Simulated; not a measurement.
## Calculated with an electronic-structure code: ScCuO$_{2}$, settings compared

Run with:

```bash
dft run input.yaml --threads 1 --pin off --max-ram 2560MiB --backend cpu --events-out ev --progress --plain --runs-dir out
```

The input file (plane waves):

```yaml
crystal:
  lattice:
    - [3.26817456, 0.0, 0.0]
    - [-1.63408728, 2.83031861, 0.0]
    - [0.0, 0.0, 11.58534512]
  atoms:
    - { symbol: Cu, position: [0.3333, 0.6667, 0.25] }
    - { symbol: Cu, position: [0.6666, 0.3333, 0.75] }
    - { symbol: Sc, position: [0.0, 0.0, 0.0] }
    - { symbol: Sc, position: [0.0, 0.0, 0.5] }
    - { symbol: O, position: [0.3333, 0.6667, 0.0895] }
    - { symbol: O, position: [0.6666, 0.3333, 0.5895] }
    - { symbol: O, position: [0.3333, 0.6667, 0.4105] }
    - { symbol: O, position: [0.6667, 0.3334, 0.9105] }
  symmetry: { tolerance: 0.0003 }
kpoints:
  mp_grid: { grid: [6, 6, 2], shift: [0, 0, 0] }
magnetization:
  spin_polarized: false
scf:
  occupations: { method: fermi_dirac }
hamiltonian:
  pseudopotentials: { kind: paw }
  xc: r2scan
  hubbard:
    projectors: all-electron-ortho-atomic
    sites: [{ species: Cu, l: d, u_eff: 2.55 }]
basis:
  ecutwfc: 500
output:
  forces: true
  stress: true
  eigenvalues: true
```

Origin of the cell: a database entry, scaled a little.

The smearing width isn't typed, so it takes its default of 0.1 eV.

Output of this run (shortened):

```
Warning: the atoms were moved onto the symmetric positions of the space group found under crystal.symmetry.tolerance 3.0e-4 (fractional; no operation is sought that the atoms, as they stand i […]
Cu: projections on atomic orbitals take those of the free atom [Ne] 3s2 3p6 3d10 4s1, of charge +0.00 (hamiltonian.pseudopotentials.projection_atoms); the dataset's partial waves leave at mos […]
Sc: projections on atomic orbitals take those of the free atom [Ne] 3s2 3p6 3d1 4s2, of charge +0.00 (hamiltonian.pseudopotentials.projection_atoms); the dataset's partial waves leave at most […]
O: projections on atomic orbitals take those of the free atom [He] 2s2 2p4, of charge +0.00 (hamiltonian.pseudopotentials.projection_atoms); the dataset's partial waves leave at most 1.9e-8 o […]
Pseudopotentials: kind: paw
Pseudopotential: Cu, paw, valence charge 19, recommended cutoff 500 eV (meta_gga), Cu.paw
Pseudopotential: Sc, paw, valence charge 11, recommended cutoff 500 eV (meta_gga), Sc.paw
Pseudopotential: O, paw, valence charge 6, recommended cutoff 500 eV (meta_gga), O.paw
Functional definition: r2SCAN
  exchange = r2scan_x(k0 = k0, k1 = k1, a1 = a1)
  correlation = r2scan_c
[… 15 lines left out …]
Initial density: superposition of atomic densities (chi_scale 0.1, normalization cell, long waves of neutral atoms under a Hubbard term (reshape's long-wave potential 0.16 eV rms, cloud 2.36 Å wide))
Functional: x = r2scan, c = r2scan; τ floored in thin density (d = 2e-4 eV/Å³)
SCF iter   1: F=—  HF=-19827.197887 eV  Δρ=6.62e-2  dr2=3.35e0  dr2_τ=2.74e-1
SCF iter   2: F=—  HF=-19827.441134 eV  Δρ=4.98e-2  dr2=1.43e0  dr2_τ=4.87e-2  defer=14
SCF iter   3: F=—  HF=-19827.393790 eV  Δρ=2.27e-2  dr2=4.15e-1  dr2_τ=1.87e-2  defer=1
SCF iter   4: F=—  HF=-19827.511145 eV  Δρ=9.46e-3  dr2=5.77e-2  dr2_τ=2.65e-3  defer=7
SCF iter   5: F=—  HF=-19827.525302 eV  Δρ=2.55e-3  dr2=6.65e-3  dr2_τ=5.02e-4  defer=13
SCF iter   6: F=—  HF=-19827.524753 eV  Δρ=8.89e-4  dr2=6.37e-4  dr2_τ=4.82e-5  defer=13
SCF iter   7: F=—  HF=-19827.524965 eV  Δρ=6.40e-4  dr2=3.59e-4  dr2_τ=5.98e-6  defer=13
SCF iter   8: F=—  HF=-19827.524982 eV  Δρ=1.09e-4  dr2=9.50e-6  dr2_τ=3.69e-7  defer=13
SCF iter   9: F=—  HF=-19827.524987 eV  Δρ=3.35e-5  dr2=8.58e-7  dr2_τ=4.04e-8  defer=13
SCF iter  10: F=-19827.524987 eV  HF=-19827.524987 eV  Δρ=4.30e-6  dr2=3.17e-8  dr2_τ=9.70e-10
SCF 1 converged in 10 iterations: F = -19827.524987 eV  dr2 = 3.17e-8
SCF converged after 10 iterations
Free energy (F): -19827.524987 eV
Harris-Foulkes:  -19827.524987 eV  (|F-HF|=3.90e-9)
Internal energy: -19827.524986 eV  (E = F + TS)
E sigma→0 (E₀):  -19827.524987 eV
Entropy (-TS):   -0.000000 eV (-0.000 meV/atom)
Fermi energy:    9.762453 eV
--- Per-component energies (eV) ---
  E_band       = -1413.827776
  E_kinetic    = 1826.291140
  E_local      = -13461.356022  (includes V_loc(G=0)·N_el)
  E_nonlocal   = 1152.413381
  E_hartree    = 5688.919698
  E_xc         = -661.087265
  E_vxc        = -954.084207  (∫ρ·V_xc dr)
  E_hubbard    = 0.648859  (on-site DFT+U / exact-exchange correction)
  E_vhub       = -23.468138  (the Hubbard potential's part of the band-sum identity)
  E_paw        = -5935.861064  (= ΣΔE_a)
  E_vpaw       = -1394.943785  (= ΣTr[D̂ρ^β])
  E_aug_tail   = 0.004357  (compensation charges beyond the density's cutoff)
  E_vtau       = 63.471027  (kinetic-family band-sum trace: ∫τ·v_τ [+ j·A + Jᵃ·Aᵃ] dr)
  E_ewald      = -8436.291107
  E_core_change = -1.206963  (= ΣΔE_core)
  E_smearing   = -0.000000  (= −TS)
  Σ components = -19827.524987   (vs F -19827.524987, Δ=0.00e0)
[… 5 lines left out …]
  atom   5  O      0.000000    -0.000000    -0.196728
  atom   6  O      0.000000     0.000000    -0.196728
  atom   7  O      0.000000    -0.000000     0.196728
  atom   8  O      0.000000     0.000000     0.196728
  max |Σ_I F_I| component: 2.78e-17 eV/Å
--- Stress (GPa, compression-positive) ---
       -6.368526       0.000000       0.000000
        0.000000      -6.368526       0.000000
        0.000000       0.000000      -7.934811
  P = ⅓ Tr σ = -6.8906 GPa (-68.906 kbar)
Occupation matrices written to <dir>
```

The same input was run again with these changes:

1. `scf.lower_state_search` default → "off"; `scf.mixing.preconditioner` default → kerker_dos
2. `hamiltonian.xc` r2scan → lda; `magnetization` { spin_polarized: false } → { spin_polarized: true } (starts: ferro); `scf.algorithm` default → direct_min; typed moments: Cu1 3, Cu2 3, Sc3 1, Sc4 1, O5 3, O6 2, O7 2, O8 2
3. `scf.n_extra_bands` default → 32; `hamiltonian.xc` r2scan → pbe
4. `scf.n_extra_bands` default → 32

```tsv
run	end	SCF iterations	P (GPa)	max force component (eV/Å)	moment (μB)	ΔE(σ→0) (meV/atom)
base	converged	10	-6.89	0.197	–	0
1	converged	9	-6.89	0.197	–	0.00
2	converged	14	-13.18	0.107	0.00	–
3	converged	10	-3.40	0.277	–	–
4	converged	10	-6.89	0.197	–	0.00
```

Energies are compared only where functional, datasets, charge and starting cell are the same.

Run 2: a starting moment was lost; typed moments were cut to what the open shells hold.

Time of the base run: 16 s of wall time on 1 CPU thread(s) of a shared host, from the program's own first density.
